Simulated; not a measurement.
# CuCl: energy and pressure over a range of volumes

Aim: scale the cell of CuCl up and down at fixed shape and fractional positions, and get the equilibrium volume and bulk modulus with PAW.

Computed with an electronic-structure code (DFT r²SCAN, scalar-relativistic, unless a step's input says otherwise).

## (1) Starting point

The structure is trigonal, space group R3m (No. 160). The conventional cell has a = 3.811 Å, b = 3.811 Å, c = 9.163 Å, α = 90.00°, β = 90.00°, γ = 120.00°. Around Cu (site symmetry 3m) lie 4 Cl at 2.31 to 2.34 Å. Around Cl (site symmetry 3m) lie 4 Cu at 2.31 to 2.34 Å.

Coordinates:

```
Cu Cl
1.0
     1.90530    1.10002    3.05433
    -1.90530    1.10002    3.05433
     0.00000   -2.20005    3.05433
Cu Cl
1 1
Direct
  0.01131 0.01131 0.01131
  0.75569 0.75569 0.75569
```

Structure from a Materials Project entry, not relaxed further.

Atoms are numbered in the order of the input: Cu1, Cl2.

## (2) Volume × 0.9405, PAW

The input, input.yaml:

```yaml
crystal:
  lattice:
    - [1.86673397, 1.0777593601, 2.9925127928]
    - [-1.86673397, 1.0777593601, 2.9925127928]
    - [0.0, -2.1555187202, 2.9925127928]
  atoms:
    - { symbol: Cu, position: [0.01130603, 0.01130603, 0.01130603] }
    - { symbol: Cl, position: [0.75569264, 0.75569264, 0.75569264] }
kpoints:
  mp_grid: { grid: [10, 10, 10] }
scf:
  occupations: { method: fermi_dirac, width: 0.03 }
hamiltonian:
  xc: r2scan
  pseudopotentials: { kind: paw }
output:
  forces: true
  stress: true
  eigenvalues: true
  efg: { contact_densities: true }
```

On the command line:

```bash
$ dft run input.yaml --threads 1 --pin off --max-ram 2048MiB --backend cpu --events-out ev --progress --plain --runs-dir out
```

Standard output, cut to the lines that bear on the results:

```text
[...]
Pseudopotentials: kind: paw
Pseudopotential: Cu, paw, valence charge 19, recommended cutoff 500 eV (meta_gga)
Pseudopotential: Cl, paw, valence charge 7, recommended cutoff 500 eV (meta_gga)
Functional definition: r2SCAN
[...]
Crystal: 2 atoms, lattice volume = 36.124 Å³
Basis set: ecut = 500 eV, 929 PW (Γ), exchange–correlation on 108×108×108 points (64 copies of the dense FFT grid, shifted against one another)
Bands: 17, of which v1, the nominal top of the filled ones, is band 13 counted from 1 (12 counted from 0)
Symmetry: 6 space group operations
Space group: R3m (ITA 160), of the structure as read, at distance tolerance 3.3e-5 Å
k-points: 116 of 1000 (time reversal used)
[...]
SCF iter   1: F=—  HF=-7715.850937 eV  |F-HF|=—  |Δ(HF+E_count)|=         —  Δρ=2.57e-2  dr2=1.37e-1  dr2_τ=2.73e-3  ethr=1.77e-3  ⟨swp⟩=5.7  Hψ=10419  notcnv=0
[...]
SCF iter   7: F=-7715.834846 eV  HF=-7715.834846 eV  |F-HF|=1.62e-9  |Δ(HF+E_count)|=   9.07e-8  Δρ=3.78e-6  dr2=2.31e-9  dr2_τ=3.74e-10  ethr=3.85e-10  ⟨swp⟩=5.4  Hψ=8748  notcnv=0
[...]
SCF converged after 7 iterations
Free energy (F): -7715.834846 eV
[...]
E sigma→0 (E₀):  -7715.834846 eV
Fermi energy:    9.057487 eV
[...]
--- Forces (eV/Å), atoms counted from 1 ---
  atom   1  Cu    -0.00000000     0.00000000    -0.02608773
  atom   2  Cl    -0.00000000    -0.00000000     0.02608719
[...]
--- Stress (GPa, compression-positive) ---
        4.129670       0.000000       0.000000
        0.000000       4.129670       0.000000
        0.000000       0.000000       4.055818
  P = ⅓ Tr σ = 4.1051 GPa (41.051 kbar)
--- Band table (eV; the first three rows and the last of 116) ---
  k-point 0: bands = ["-106.6331", "-62.5198", "-62.5198", "-62.5135", "-9.8763", "2.8045", "2.8045", "2.9797", "6.6609", "6.6609", "8.4088", "8.4903", "8.4903", "9.5842", "15.4446", "15.4446", "15.7570"]
[...]
```

It took 16 s on 1 thread, shared host.

Result: pressure 4.11 GPa; gap on the k mesh 1.09 eV; largest force 0.026 eV/Å.

## (3) Volume × 0.97, PAW

input.yaml: that of step 2 with these lines changed.

```diff
@@ -2,5 +2,5 @@
   lattice:
-    - [1.86673397, 1.0777593601, 2.9925127928]
-    - [-1.86673397, 1.0777593601, 2.9925127928]
-    - [0.0, -2.1555187202, 2.9925127928]
+    - [1.8860508984, 1.0889119939, 3.0234792596]
+    - [-1.8860508984, 1.0889119939, 3.0234792596]
+    - [0.0, -2.1778239878, 3.0234792596]
   atoms:
```

On the command line:

```bash
$ dft run input.yaml --threads 1 --pin off --max-ram 2048MiB --backend cpu --events-out ev --progress --plain --runs-dir out
```

Standard output, cut to the lines that bear on the results:

```text
[...]
[... 4 set-up lines as earlier in the session ...]
[...]
Crystal: 2 atoms, lattice volume = 37.257 Å³
Basis set: ecut = 500 eV, 941 PW (Γ), exchange–correlation on 120×120×120 points (64 copies of the dense FFT grid, shifted against one another)
Bands: 17, of which v1, the nominal top of the filled ones, is band 13 counted from 1 (12 counted from 0)
[... 2 set-up lines as earlier in the session ...]
k-points: 116 of 1000 (time reversal used)
[...]
SCF iter   1: F=—  HF=-7715.874143 eV  |F-HF|=—  |Δ(HF+E_count)|=         —  Δρ=2.59e-2  dr2=1.44e-1  dr2_τ=2.43e-3  ethr=1.77e-3  ⟨swp⟩=5.8  Hψ=10461  notcnv=0
[...]
SCF iter   7: F=-7715.855841 eV  HF=-7715.855841 eV  |F-HF|=2.04e-9  |Δ(HF+E_count)|=   9.55e-8  Δρ=3.78e-6  dr2=2.27e-9  dr2_τ=3.86e-10  ethr=3.85e-10  ⟨swp⟩=5.4  Hψ=8781  notcnv=0
[...]
SCF converged after 7 iterations
Free energy (F): -7715.855841 eV
[...]
E sigma→0 (E₀):  -7715.855841 eV
Fermi energy:    8.575663 eV
[...]
--- Forces (eV/Å), atoms counted from 1 ---
  atom   1  Cu     0.00000000     0.00000000    -0.02303534
  atom   2  Cl    -0.00000000     0.00000000     0.02303634
[...]
--- Stress (GPa, compression-positive) ---
        1.867320      -0.000000       0.000000
        0.000000       1.867320      -0.000000
        0.000000       0.000000       1.958094
  P = ⅓ Tr σ = 1.8976 GPa (18.976 kbar)
--- Band table (eV; the first three rows and the last of 116) ---
  k-point 0: bands = ["-106.9678", "-62.8552", "-62.8552", "-62.8499", "-10.1404", "2.5142", "2.5142", "2.6842", "6.3348", "6.3348", "7.9655", "8.0436", "8.0436", "9.0646", "15.0188", "15.0188", "15.3213"]
[...]
```

Wall time 16 s (1 thread, shared host).

In short: pressure 1.90 GPa; gap on the k mesh 1.02 eV; largest force 0.023 eV/Å.

## (4) Volume × 1.03, PAW

input.yaml: that of step 3 with these lines changed.

```diff
@@ -2,5 +2,5 @@
   lattice:
-    - [1.8860508984, 1.0889119939, 3.0234792596]
-    - [-1.8860508984, 1.0889119939, 3.0234792596]
-    - [0.0, -2.1778239878, 3.0234792596]
+    - [1.9241632051, 1.1109161444, 3.0845761096]
+    - [-1.9241632051, 1.1109161444, 3.0845761096]
+    - [0.0, -2.2218322889, 3.0845761096]
   atoms:
```

On the command line:

```bash
$ dft run input.yaml --threads 1 --pin off --max-ram 2048MiB --backend cpu --events-out ev --progress --plain --runs-dir out
```

Standard output, cut to the lines that bear on the results:

```text
[...]
[... 4 set-up lines as earlier in the session ...]
[...]
Crystal: 2 atoms, lattice volume = 39.561 Å³
Basis set: ecut = 500 eV, 959 PW (Γ), exchange–correlation on 120×120×120 points (64 copies of the dense FFT grid, shifted against one another)
Bands: 17, of which v1, the nominal top of the filled ones, is band 13 counted from 1 (12 counted from 0)
[... 1 set-up line as earlier in the session ...]
Space group: R3m (ITA 160), of the structure as read, at distance tolerance 3.4e-5 Å
k-points: 116 of 1000 (time reversal used)
[...]
SCF iter   1: F=—  HF=-7715.879191 eV  |F-HF|=—  |Δ(HF+E_count)|=         —  Δρ=2.63e-2  dr2=1.56e-1  dr2_τ=2.01e-3  ethr=1.77e-3  ⟨swp⟩=5.7  Hψ=10332  notcnv=0
[...]
SCF iter   7: F=-7715.856911 eV  HF=-7715.856911 eV  |F-HF|=2.82e-9  |Δ(HF+E_count)|=   1.11e-7  Δρ=3.88e-6  dr2=2.39e-9  dr2_τ=3.38e-10  ethr=3.85e-10  ⟨swp⟩=5.3  Hψ=8744  notcnv=0
[...]
SCF converged after 7 iterations
Free energy (F): -7715.856911 eV
[...]
E sigma→0 (E₀):  -7715.856911 eV
Fermi energy:    7.686290 eV
[...]
--- Forces (eV/Å), atoms counted from 1 ---
  atom   1  Cu     0.00000000     0.00000000    -0.01774305
  atom   2  Cl     0.00000000    -0.00000000     0.01774037
[...]
--- Stress (GPa, compression-positive) ---
       -1.658689       0.000000      -0.000000
       -0.000000      -1.658689      -0.000000
       -0.000000      -0.000000      -1.308239
  P = ⅓ Tr σ = -1.5419 GPa (-15.419 kbar)
--- Band table (eV; the first three rows and the last of 116) ---
  k-point 0: bands = ["-107.5970", "-63.4859", "-63.4859", "-63.4824", "-10.6324", "1.9737", "1.9737", "2.1339", "5.7204", "5.7204", "7.1438", "7.2156", "7.2156", "8.1084", "14.2240", "14.2240", "14.5083"]
[...]
```

Wall time 17 s (1 thread, shared host).

This run gives: pressure -1.54 GPa; gap on the k mesh 0.89 eV; largest force 0.018 eV/Å.

## (5) Volume × 1.06, PAW

input.yaml: that of step 4 with these lines changed.

```diff
@@ -2,5 +2,5 @@
   lattice:
-    - [1.9241632051, 1.1109161444, 3.0845761096]
-    - [-1.9241632051, 1.1109161444, 3.0845761096]
-    - [0.0, -2.2218322889, 3.0845761096]
+    - [1.9426659095, 1.1215986858, 3.1142373149]
+    - [-1.9426659095, 1.1215986858, 3.1142373149]
+    - [0.0, -2.2431973716, 3.1142373149]
   atoms:
```

On the command line:

```bash
$ dft run input.yaml --threads 1 --pin off --max-ram 2048MiB --backend cpu --events-out ev --progress --plain --runs-dir out
```

Standard output, cut to the lines that bear on the results:

```text
[...]
[... 4 set-up lines as earlier in the session ...]
[...]
Crystal: 2 atoms, lattice volume = 40.714 Å³
Basis set: ecut = 500 eV, 1025 PW (Γ), exchange–correlation on 120×120×120 points (64 copies of the dense FFT grid, shifted against one another)
Bands: 17, of which v1, the nominal top of the filled ones, is band 13 counted from 1 (12 counted from 0)
[... 2 set-up lines as earlier in the session ...]
k-points: 116 of 1000 (time reversal used)
[...]
SCF iter   1: F=—  HF=-7715.864988 eV  |F-HF|=—  |Δ(HF+E_count)|=         —  Δρ=2.63e-2  dr2=1.62e-1  dr2_τ=1.87e-3  ethr=1.77e-3  ⟨swp⟩=5.7  Hψ=10282  notcnv=0
[...]
SCF iter   7: F=-7715.840991 eV  HF=-7715.840991 eV  |F-HF|=1.56e-9  |Δ(HF+E_count)|=   1.08e-8  Δρ=5.42e-6  dr2=5.62e-9  dr2_τ=2.18e-10  ethr=3.85e-10  ⟨swp⟩=5.6  Hψ=8784  notcnv=0
[...]
SCF converged after 7 iterations
Free energy (F): -7715.840991 eV
[...]
E sigma→0 (E₀):  -7715.840991 eV
Fermi energy:    7.281777 eV
[...]
--- Forces (eV/Å), atoms counted from 1 ---
  atom   1  Cu    -0.00000000    -0.00000000    -0.01551380
  atom   2  Cl    -0.00000000    -0.00000000     0.01550720
[...]
--- Stress (GPa, compression-positive) ---
       -2.995212      -0.000000      -0.000000
       -0.000000      -2.995212       0.000000
       -0.000000       0.000000      -2.545076
  P = ⅓ Tr σ = -2.8452 GPa (-28.452 kbar)
--- Band table (eV; the first three rows and the last of 116) ---
  k-point 0: bands = ["-107.8885", "-63.7782", "-63.7782", "-63.7755", "-10.8581", "1.7260", "1.7260", "1.8816", "5.4350", "5.4350", "6.7682", "6.8372", "6.8372", "7.6750", "13.8584", "13.8584", "14.1345"]
[...]
```

Wall time 18 s (1 thread, shared host).

In short: pressure -2.85 GPa; gap on the k mesh 0.84 eV; largest force 0.016 eV/Å.

## (6) The equation of state

The rows at scale 1 come from earlier runs of the unscaled cell with the same settings.

| method | volume (Å³/atom) | F above the lowest (meV/atom) | pressure (GPa) | gap on the k mesh (eV) | largest force (eV/Å) |
| --- | --- | --- | --- | --- | --- |
| PAW | 18.062 | 13.9 | 4.11 | 1.09 | 0.026 |
| PAW | 18.628 | 3.4 | 1.90 | 1.02 | 0.023 |
| PAW | 19.204 | 0.0 | 0.02 | 0.95 | 0.020 |
| PAW | 19.781 | 2.8 | -1.54 | 0.89 | 0.018 |
| PAW | 20.357 | 10.8 | -2.85 | 0.84 | 0.016 |

## (7) Outcome

```
                     quantity           value
     equilibrium volume (PAW)  19.212 Å³/atom
           bulk modulus (PAW)          57 GPa
its pressure derivative (PAW)             5.1
```

**Reading.** A third-order Birch-Murnaghan fit to the PAW pressures puts zero pressure at 19.21 Å³/atom, less than 0.1 % from the given cell, with a bulk modulus of 57 GPa. Shape and positions are held, so a fully relaxed modulus can be lower. The gap goes from 1.09 eV at the smallest volume to 0.84 eV at the largest. No thermal or zero-point expansion is included.
